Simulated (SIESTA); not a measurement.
Crystal: Cr.

```
Cr
1.0
     1.14705   -2.46703    0.00000
     1.14705    2.46703    0.00000
     0.00000    0.00000    4.06431
Cr
2
Direct
  0.87053 0.12947 0.75000
  0.12947 0.87053 0.25000
```

This isn't the form of Cr at room conditions, which is bcc.

Base run:

* Program: SIESTA 5.4.2
* Functional: PBE
* Potentials or basis: PseudoDojo 0.4 standard (PBE files)
* Basis: DZP (energy shift 0.003 Ry; two zetas on semicore shells)
* Grid cutoff: 800 Ry
* Energy shift: 0.003 Ry
* k mesh: 9 × 9 × 5
* Occupations: fermi-dirac, width 0.05 eV
* Spin: collinear spin, ferromagnetic start
* Starting moments: [3.0, 3.0] μB
* Fixed moment: 8 μB

Its results: pressure 106.3 GPa; site moments Cr +4.00 μB; largest force 0.708 eV/Å.

The run is repeated on the same cell with these changes: fixed moment from 8 μB to 4 μB. What comes out?

Pressure 33.2 GPa; site moments Cr +2.00 μB; largest force 0.507 eV/Å.

Caveats: the moment is held away from its start; the pressure on the cell as given is tens of GPa; the basis of atomic orbitals isn't converged, which shifts pressures, moduli and gaps; the total moment is fixed, so each spin has its own Fermi level.

Timing: of two timed runs behind this (PBE single point; inputs of 2 atoms), the shorter took 3.9 min of wall time and the longer 4.1 min, on one thread of Intel Xeon 6975P-C (Granite Rapids). Launch command of the longer: `siesta < Cr.fdf > Cr.out 2>&1`. The hosts were shared, so the times are rough.
